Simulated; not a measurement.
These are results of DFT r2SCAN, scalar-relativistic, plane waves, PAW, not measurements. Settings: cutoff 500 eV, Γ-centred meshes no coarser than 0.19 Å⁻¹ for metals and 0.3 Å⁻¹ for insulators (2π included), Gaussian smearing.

These are static lattice energies at zero pressure. Larger cells and other orderings weren't all tried, so the list isn't exhaustive. For metals, differences of a few meV/atom aren't resolved. No run is spin-polarised.

Problem. Which is lower for SiRu, the caesium chloride or the FeSi (B20) structure, and by how much?

Solution. The FeSi (B20) structure, by 10 meV/atom. It takes 13.0 Å³/atom against 12.4.

Timing: 6 of the runs behind this (r2SCAN cell relaxation) needed 9 s to 3.5 min of wall time each (median 36 s), on one thread of Arm Neoverse V2 or Intel Xeon Platinum 8488C (Sapphire Rapids). Shared hosts; development build.
